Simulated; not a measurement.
Set up this calculation, as the native input.

| Quantity | Value |
| --- | --- |
| Task | projected density of states |
| Functional | PBEsol |
| Potentials or basis | built-in PAW |
| Cutoff | 420 eV (not typed: the program's choice for these potentials) |
| k mesh | 7 × 7 × 6 |
| Occupations | fermi-dirac, width 0.05 eV |
| Spin | no spin polarisation |
| Hubbard terms | Ti d U = 6 eV |
| Hubbard projectors | ortho-atomic (the default) |
| Double counting | fll (the default) |

Crystal: TiP.

```
Ti P
1.0
     4.23391    0.00000    0.00000
    -2.11696    3.66667    0.00000
     0.00000    0.00000    4.87092
Ti P
2 2
Direct
  0.33333 0.66667 0.25000
  0.66667 0.33333 0.75000
  0.66667 0.33333 0.25000
  0.33333 0.66667 0.75000
```

The cell comes from a database or a generator and needn't be the stable form of this composition.

These files were run (other wordings do the same):

input.yaml

```yaml
crystal:
  lattice:
    - [4.2339101657, 0.0, 0.0]
    - [-2.1169550828, 3.6666737608, 0.0]
    - [0.0, 0.0, 4.870924]
  atoms:
    - { symbol: Ti, position: [0.3333333333, 0.6666666667, 0.25] }
    - { symbol: Ti, position: [0.6666666667, 0.3333333333, 0.75] }
    - { symbol: P, position: [0.6666666667, 0.3333333333, 0.25] }
    - { symbol: P, position: [0.3333333333, 0.6666666667, 0.75] }
hamiltonian:
  xc: pbesol
  pseudopotentials: { kind: paw }
  hubbard: { sites: [{ species: Ti, l: d, u_eff: 6.0 }] }
kpoints:
  mp_grid: { grid: [7, 7, 6] }
scf:
  occupations: { method: fermi_dirac, width: 0.05 }
  n_extra_bands: 10
output:
  forces: true
  stress: true
  eigenvalues: true
  dos: { projected: true, de: 0.05, nscf_kmesh: { grid: [11, 11, 9] } }
```

Potentials or basis: built-in PAW.

Run with:

```sh
$ dft run input.yaml --threads 2 --pin off --max-ram 5632MiB --backend cpu --events-out ev --progress --plain --runs-dir out
```

It gave:

```json
{
 "Pressure": "4.0 GPa",
 "Band gap on the k mesh": "none (metal or under the smearing width)",
 "Density of states at the Fermi level": "2.98 states/eV per cell"
}
```

Caveat: U without spin polarisation on a metal has little footing; the PAW data sets come from PBE, with cores solved anew for the run's functional, which leaves a small shift of forces and pressure; the U is typed as a test and isn't derived for this compound.

It took 15 s on 2 threads of Intel(R) Xeon(R) Processor @ 2.50GHz (Skylake/Cascade Lake) (shared host), peak memory 0.45 GiB.
